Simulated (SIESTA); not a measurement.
The system is CuCl.

```
Cu Cl
1.0
     3.91000    0.00000    0.00000
    -1.95500    3.38616    0.00000
     0.00000    0.00000    6.42000
Cu Cl
2 2
Direct
  0.66667 0.33333 0.50000
  0.33333 0.66667 0.00000
  0.66667 0.33333 0.88500
  0.33333 0.66667 0.38500
```

Program: SIESTA 5.4.2. Alike in all runs: task band structure; no spin polarisation; cell as given; k mesh 8 × 8 × 4; smearing fermi-dirac 0.05 eV; grid cutoff 800 Ry; energy shift 0.003 Ry.

Task: Order these runs on this cell by their pressure, lowest first.
A. level BLYP; potentials or basis PseudoDojo 0.4 standard (PBE files), DZP (energy shift 0.003 Ry; two zetas on semicore shells)
B. level PBEsol; potentials or basis PseudoDojo 0.4 standard (PBEsol files), DZP (energy shift 0.003 Ry; two zetas on semicore shells)
C. level LDA; potentials or basis PseudoDojo 0.4 standard (LDA files), DZP (energy shift 0.003 Ry; two zetas on semicore shells)

Result: C (-7.7 GPa), B (-5.2 GPa), A (1.5 GPa).

Caveats: short orbitals over semicore shells can move pressures by several GPa; the basis of atomic orbitals isn't converged, which shifts pressures, moduli and gaps; the potentials were made for another functional, which shifts forces and pressure (some runs).

Time and hardware: 3 timed runs behind this (inputs of 4 atoms) needed 32 to 62 s of wall time each, on one thread of Intel Xeon 6975P-C (Granite Rapids) or Intel Xeon Platinum 8259CL (Skylake/Cascade Lake). The hosts were shared with other jobs, which can slow a run.
